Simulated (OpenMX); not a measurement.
## Sb: equation of state with PBE

The system is Sb.

```
CELL_PARAMETERS angstrom
2.15420 1.24373 3.75800
-2.15420 1.24373 3.75800
0.00000 -2.48746 3.75800
ATOMIC_POSITIONS crystal
Sb 0.76651 0.76651 0.76651
Sb 0.23349 0.23349 0.23349
```

```yaml
Program: OpenMX 3.8.5
Task: equation of state
Functional: PBE
Potentials_or_basis: OpenMX 2013 PBE set, Sb7.0-s3p2d1, fixed grid of 48 × 48 × 48 points
k_mesh: 9 × 9 × 9
Occupations: fermi-dirac, width 0.05 eV
Spin: no spin polarisation
Mixing_scheme: rmm-diisk
SCF_threshold: 1e-08 Ha
Solver: band
Grid_points_held_for_all_volumes: 48 × 48 × 48
```

The equilibrium volume is 33.68 Å³/atom (rough: see the caveat) and the bulk modulus at fixed shape and positions is 47 GPa (rough).

Energy against volume, from the lowest point:
```tsv
volume (Å³/atom)	energy (meV/atom)
28.393	148.80
28.998	109.38
29.602	76.65
30.206	49.83
30.810	28.38
31.414	12.01
32.018	0.00
```

Caveat: the basis has few d functions beyond the semicore shells, which can make volumes several per cent too large; the minimum lies near or beyond the end of the volumes run; volumes in these bases differ from converged ones by about 1 %, for some elements by several; the cell was scaled at fixed shape and fractional positions, which overstates the stiffness of a crystal with free parameters, most of all of layers and chains; the basis of atomic orbitals isn't converged, which shifts pressures, moduli and gaps. The run has no spin-orbit coupling, so splittings on Sb are missing.
